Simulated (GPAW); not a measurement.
# SnAu5 (R32) in GPAW: reference runs

Reference runs on SnAu5: the cell as given.

All numbers are computed with GPAW 26.7.0; they aren't measurements. Logs are shortened: lines on timing, memory, paths and dates and some standing lists are left out, and cuts for length are marked. The log counts tension as positive stress, the text compression.

## (1) The structure

Symmetry: R32, No. 155, trigonal system. The conventional cell has a = 5.092 Å, b = 5.092 Å, c = 14.333 Å, α = 90.00°, β = 90.00°, γ = 120.00°. Au (site symmetry 2) is surrounded by 10 Au at 2.88 to 2.97 Å and 2 Sn at 2.94 Å. Au (site symmetry 3) has 9 Au at 2.91 to 2.94 Å and 3 Sn at 2.94 Å as nearest neighbours. Sn (site symmetry 32) is surrounded by 12 Au at 2.94 Å.

## (2) Single point, PBEsol

Input file run.py:

```python
from ase import Atoms
from ase.dft.bandgap import bandgap
from ase.io import write
from ase.units import GPa
from gpaw import GPAW, PW, setup_paths

setup_paths.insert(0, '.')

atoms = Atoms(['Au', 'Au', 'Au', 'Au', 'Au', 'Sn'],
              cell=[[2.546, 1.4699337854, 4.7776666667],
                    [-2.546, 1.4699337854, 4.7776666667],
                    [0.0, -2.9398675707, 4.7776666667]],
              scaled_positions=[[0.17365, 0.82635, 0.5],
                                [0.82635, 0.5, 0.17365],
                                [0.5, 0.17365, 0.82635],
                                [0.3307, 0.3307, 0.3307],
                                [0.6693, 0.6693, 0.6693],
                                [0.0, 0.0, 0.0]],
              pbc=True)

calc = GPAW(mode=PW(600),
            xc='PBEsol',
            kpts={'size': (6, 6, 6), 'gamma': True},
            occupations={'name': 'fermi-dirac', 'width': 0.05},
            nbands=61,
            convergence={'density': 1e-05, 'energy': 1e-05},
            maxiter=150,
            txt='gpaw.txt')
atoms.calc = calc
energy = atoms.get_potential_energy()
forces = atoms.get_forces()
stress = atoms.get_stress()
calc.write('gs.gpw')
write('result.traj', atoms)
print(f'Energy: {energy:.6f} eV')
print('Forces (eV/A):')
print(forces.round(4))
print('Stress (GPa):', (stress / GPa).round(3))
print('Fermi level:', round(calc.get_fermi_level(), 4), 'eV')
print(f'Gap: {bandgap(calc)[0]:.4f} eV, direct: {bandgap(calc, direct=True)[0]:.4f} eV')
```

Potentials or basis: PAW data sets generated in the run's folder for this functional, pw.

Launch:

```bash
$ gpaw-setup -f PBEsol Au Sn
$ OMP_NUM_THREADS=1 python run.py
```

gpaw.txt:

```text
__  _  _
 | _ |_)|_||  |
 |__||  | ||/\| - 26.7.0

Input parameters:
  mode=PW(ecut=600.0),
  convergence={'density': 1e-05, 'energy': 1e-05},
  kpts=MonkhorstPack(size=(6, 6, 6), gamma=True),
  maxiter=150,
  nbands=61,
  occupations=Occupations(name='fermi-dirac', width=0.05),
  xc=XC(name='PBEsol')

Diagonalizing LCAO Hamiltonian
Converting LCAO to pw mode

            Au

               Au
        Au   Au

            Au

            Sn

Atoms  # Å, Bohr magnetons
|   | symbol |         x |         y |        z |    initial magnetic moments |
|---|--------|-----------|-----------|----------|-----------------------------|
| 0 |     Au | -1.661774 |  0.000000 | 7.166500 | ( 0.0000,  0.0000,  0.0000) |
| 1 |     Au |  0.830887 |  1.439139 | 7.166500 | ( 0.0000,  0.0000,  0.0000) |
| 2 |     Au |  0.830887 | -1.439139 | 7.166500 | ( 0.0000,  0.0000,  0.0000) |
| 3 |     Au | -0.000000 |  0.000000 | 4.739923 | ( 0.0000,  0.0000,  0.0000) |
| 4 |     Au | -0.000000 |  0.000000 | 9.593077 | ( 0.0000,  0.0000,  0.0000) |
| 5 |     Sn |  0.000000 |  0.000000 | 0.000000 | ( 0.0000,  0.0000,  0.0000) |

Unit cell  # Å
| periodic |         x |         y |        z |  lengths |    angles |
|----------|-----------|-----------|----------|----------|-----------|
|      yes |  2.546000 |  1.469934 | 4.777667 | 5.609717 | 53.982622 |
|      yes | -2.546000 |  1.469934 | 4.777667 | 5.609717 | 53.982622 |
|      yes |  0.000000 | -2.939868 | 4.777667 | 5.609717 | 53.982622 |

Number of symmetries: 6
Symmetry operations  # r_c * U_cc + t_c -> r_c
|   | kind |            matrix            |
|---|------|------------------------------|
| 0 |  E   |  1, 0, 0,  0, 1, 0,  0, 0, 1 |
| 1 |  C3  |  0, 1, 0,  0, 0, 1,  1, 0, 0 |
| 2 |  C3  |  0, 0, 1,  1, 0, 0,  0, 1, 0 |
| 3 |  C2  |  0, 0,-1,  0,-1, 0, -1, 0, 0 |
| 4 |  C2  |  0,-1, 0, -1, 0, 0,  0, 0,-1 |
| 5 |  C2  | -1, 0, 0,  0, 0,-1,  0,-1, 0 |

BZ-sampling:
  Number of BZ points: 216
  Number of IBZ points: 32

  Monkhorst-Pack size: [6, 6, 6]
  Monkhorst-Pack shift: [0.08333333333333333, 0.08333333333333333, 0.08333333333333333]

K-points  # in reciprocal-cell coordinates
|     |                                coordinates |     weight |
|-----|--------------------------------------------|------------|
|   0 | (  0.00000000,   0.00000000,   0.00000000) | 0.00462963 |
|   1 | (  0.16666667,   0.00000000,  -0.16666667) | 0.02777778 |
|   2 | (  0.16666667,   0.00000000,   0.00000000) | 0.02777778 |
|   3 | (  0.16666667,   0.16666667,  -0.16666667) | 0.02777778 |
|   4 | (  0.16666667,   0.16666667,   0.00000000) | 0.02777778 |
|   5 | (  0.16666667,   0.16666667,   0.16666667) | 0.00925926 |
|   6 | (  0.33333333,  -0.16666667,  -0.16666667) | 0.02777778 |
|   7 | (  0.33333333,   0.00000000,  -0.33333333) | 0.02777778 |
|   8 | (  0.33333333,   0.00000000,  -0.16666667) | 0.05555556 |
|   9 | (  0.33333333,   0.00000000,   0.00000000) | 0.02777778 |
| ... |                                            |            |
|  31 | (  0.50000000,   0.50000000,   0.50000000) | 0.00462963 |

Plane wave coefficients: 3596
Cutoff: 600.0 eV

Spin-components: 1 (collinear spins)
Bands:           61
Projectors:      36
Spin-degeneracy: 2
Datatype:        complex128

Parallelization:
  kpt:    1
  domain: 1
  band:   1

Density:
  Valence electrons: 69.0
  Components: 1
  Grid points: [32 32 32]
  Charge: 0.0  # |e|

Potential:
  Grid points: [32 32 32]

species:
  Au:
    name:    Gold
    Z:       79.0
    valence: 11
    core:    68
    charge:  0.0  # [|e|]
    compensation charges:
      type: gauss
      rc: 0.42  # [Å]
      lmax: 2
    cutoffs:
      filter: 2.33  # [Å]
      core: 2.81  # [Å]
    projectors
    | kind |    occ | energy [eV] | rcut [Å] |
    |------|--------|-------------|----------|
    |   6s |  1.000 |      -5.766 |    1.323 |
    |   6p |  0.000 |      -0.708 |    1.323 |
    |   5d | 10.000 |      -6.915 |    1.323 |
    |    s |        |      21.446 |    1.323 |
    |    p |        |      26.504 |    1.323 |
    |    d |        |      20.296 |    1.323 |

    Using partial waves for Au as LCAO basis

  Sn:
    name:    Tin
    Z:       50.0
    valence: 14
    core:    36
    charge:  0.0  # [|e|]
    compensation charges:
      type: gauss
      rc: 0.38  # [Å]
      lmax: 2
    cutoffs:
      filter: 2.23  # [Å]
      core: 2.35  # [Å]
    projectors
    | kind |    occ | energy [eV] | rcut [Å] |
    |------|--------|-------------|----------|
    |   5s |  2.000 |     -10.584 |    1.201 |
    |   5p |  2.000 |      -3.711 |    1.270 |
    |   4d | 10.000 |     -25.798 |    1.185 |
    |    s |        |      16.628 |    1.201 |
    |    p |        |      23.501 |    1.270 |
    |    d |        |       1.413 |    1.185 |

    Using partial waves for Sn as LCAO basis

Reference energy: -2750214.181958  # eV

eigensolver:
  PPCG
  Converge bands: occupied
  niter=2

density mixing:
  MSR1-Mixer
  Pratt-step length: 0.05
  Maximum mixing coefficient: 0.75
  Old densities: 10
  SVD Regularization: 0.005
  Good broyden scale: 1.0
  Trust region scale: 1.0
  Backstep threshold: 4.0
  History deletion threshold: 6.0
  Fourier metric: weight=20.0, sigma=0.015

occupation numbers:
  Fermi-Dirac:
    width: 0.0500  # eV

poisson solver:
  ecut: 4800.0  # eV

xc functional:
  name: PBEsol with 2 nearest neighbor stencil

convergence criteria:
- Maximum integral of absolute [dens]ity change: 1e-05 electrons / valence electron
- Maximum [total energy] change in last 3 cyles: 1e-05 eV / valence electron
- Maximum integral of absolute [eigenst]ate change: 4e-08 eV^2 / valence electron
maximum number of iterations: 150

SCF iterations
|iter     | |      energy | eigst |  dens |
|---------|-|-------------|-------|-------|
|iter:   1| |  -25.885468 | +0.18 |       |
|iter:   2| |  -25.629609 | -1.77 | -1.14 |
|iter:   3| |  -29.818664 | -0.70 | -1.15 |
|iter:   4| |  -24.239815 | -1.30 | -0.98 |
|iter:   5| |  -23.984983 | -2.29 | -1.63 |
|iter:   6| |  -23.984005 | -3.63 | -2.54 |
|iter:   7| |  -23.983371 | -4.54 | -2.93 |
|iter:   8| |  -23.983400c| -5.22 | -3.52 |
|iter:   9| |  -23.983405c| -6.40 | -4.13 |
|iter:  10| |  -23.983405c| -7.23 | -4.54 |
|iter:  11| |  -23.983405c| -7.67c| -5.14c|

Converged in 11 steps
Energy contributions relative to reference atoms: (reference = -2750214.181958)

Energy contributions:
  Kinetic:         -43.058003
  Coulomb:          36.562766
  Zero:              0.677276
  External:          0.000000
  Xc:              -18.152813
  Entropy:          -0.025262
  Spinorbit:         0.000000
  ----------------------------
  Free energy:     -23.996036
  Extrapolated:    -23.983405

dipole moment: (0.000000, -0.000000, -48.308861)  # |e|*Ang

Fermi level: 9.926
Eigenvalues  # (at kpt = [0.000, 0.000, 0.000])
| band index |      eig [eV] | occ [0-2] |
|------------|---------------|-----------|
|          0 |       -11.766 |     2.000 |
|        ... |               |           |
|         25 |         6.110 |     2.000 |
|         26 |         6.824 |     2.000 |
|         27 |         6.824 |     2.000 |
|         28 |         7.199 |     2.000 |
|         29 |         7.273 |     2.000 |
|         30 |         7.273 |     2.000 |
|         31 |         7.565 |     2.000 |
|         32 |         9.204 |     2.000 |
|         33 |        11.152 |     0.000 |
|         34 |        11.152 |     0.000 |
|         35 |        11.606 |     0.000 |
|         36 |        12.043 |     0.000 |
|         37 |        12.475 |     0.000 |
|         38 |        12.475 |     0.000 |
|         39 |        13.826 |     0.000 |
|         40 |        13.826 |     0.000 |
|        ... |               |           |
|         60 |        29.292 |     0.000 |

No gap
No difference between direct/indirect transitions

Forces  # eV/Ang
|        x |        y |        z |
|----------|----------|----------|
| -0.09086 |  0.00000 | -0.00000 |  # Au   0
|  0.04543 |  0.07869 |  0.00000 |  # Au   1
|  0.04543 | -0.07869 | -0.00000 |  # Au   2
| -0.00000 | -0.00000 | -0.04729 |  # Au   3
|  0.00000 |  0.00000 |  0.04729 |  # Au   4
|  0.00000 |  0.00000 | -0.00000 |  # Sn   5

Stress tensor  # eV/Ang^3
|         x |         y |         z |
|-----------|-----------|-----------|
| -0.013184 | -0.000000 | -0.000000 |
|  0.000000 | -0.013184 |  0.000000 |
| -0.000000 |  0.000000 | -0.006682 |

# Writing to gs.gpw (mode='')
```

Run time: 2.6 min. Hardware: 1 thread of Arm Neoverse V2, shared host; peak memory 0.33 GiB.

Results:

* Free energy: -23.9960 eV
* Pressure: 1.8 GPa
* Largest force: 0.091 eV/Å
* Band gap on the k mesh: none (metal or under the smearing width)

Forces in eV/Å, atoms in the order of the input:
```
Au  -0.091  0.000  0.000
Au   0.045  0.079  0.000
Au   0.045 -0.079  0.000
Au   0.000  0.000 -0.047
Au   0.000  0.000  0.047
Sn   0.000  0.000  0.000
```

Stress tensor (GPa, compression positive):
```
2.11 0.00 0.00
0.00 2.11 0.00
0.00 0.00 1.07
```

Caveat: with these Cu and Au data sets, volumes or pressures lay over 1.5 % or 2 GPa off other programs in two to four cells of ten. The run has no spin-orbit coupling, so splittings on Au are missing.
